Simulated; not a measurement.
# Structures of MoCl$_{2}$: which is lowest?

Plane-wave DFT with scalar-relativistic PAW potentials, cutoff 420 eV, Γ-centred meshes chosen by cell and gap, Gaussian smearing with energies taken to zero width. Every cell was relaxed (cell and atoms) in a run of its own, within the symmetry of its start. Functional: PBE+D3(BJ).

Relaxed structures (starts from databases or built by putting these elements on another compound's sites):
A. P6_3/mmc, 6 atoms in the computed cell, a = 3.076 Å, c = 13.265 Å; sites (symmetry × multiplicity) Mo -6m2 × 2, Cl 3m. × 4; start: built
B. P-6m2, 3 atoms in the computed cell, a = 3.067 Å, c = 6.984 Å; sites (symmetry × multiplicity) Mo -6m2 × 1, Cl 3m. × 2; start: built

Rank them by energy. Could pressure change the order?

| structure | group | E − E(lowest) (meV/atom) | V (Å³/atom) | gap on mesh (eV) |
| --- | --- | --- | --- | --- |
| A | P6_3/mmc | 0.0 | 18.11 | 0.00 |
| B | P-6m2 | 8.9 | 18.96 | 0.00 |

A is lowest, 9 meV/atom under B. The lowest is also the densest of these, so pressure wouldn't bring one of the others in at first order. Other structures may lie lower than all of these, and vibrations aren't counted.

Run times: of two timed runs behind this (PBE+D3(BJ) cell relaxation; inputs of 3 to 6 atoms), the shorter took 30 s of wall time and the longer 63 s, on one thread of Intel Xeon 6975P-C (Granite Rapids) or Intel Xeon at 2.7 GHz. The hosts were shared, so the times are rough. The program was a development build.
